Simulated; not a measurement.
In₂Se₃ (R-3m): electronic heat capacity and spin susceptibility from the density of states

Computed with an electronic-structure code, DFT PBE+D3(BJ), scalar-relativistic, plane waves, PAW.

Plane waves to 420 eV, a k mesh through Γ of 12×12×12 on the computed 5-atom cell and Gaussian smearing (0.10 eV); no spin polarisation.

Relaxed cell: R-3m, a = 4.017 Å, b = 4.017 Å, c = 26.072 Å, α = 90.00°, β = 90.00°, γ = 120.00°, 5 atoms in the primitive cell. Whether it is the stable form of this composition wasn't checked.

The density of states at the Fermi level is 4.928 states/eV in the cell of 5 atoms (1 formula unit; both spins, tetrahedra on a 18×18×18 mesh).

**Question.** What Sommerfeld coefficient and Pauli susceptibility does this give?

**Answer.** Per formula unit N(E_F) = 4.928 states/eV. γ = (π²/3) k_B² N(E_F) N_A = 2.357 mJ/(mol K²) per state/eV, so γ = 11.6 mJ/(mol K²), a mole of formula units. χ_P = μ_B² N(E_F) N_A = 3.23×10⁻⁵ emu/mol per state/eV gives 15.9×10⁻⁵ emu/mol. This is the bare band result: a measured γ of the same phase is as a rule larger by a factor 1 + λ from phonons and spin fluctuations, the spin part of χ is larger by the Stoner factor, and a measured χ also holds orbital and core terms. N(E_F) at one energy is sensitive to the mesh where the density of states has sharp peaks.

Cost: 1 run of about 6.1 core-minutes, on Intel Xeon Platinum 8488C (Sapphire Rapids) (shared hosts).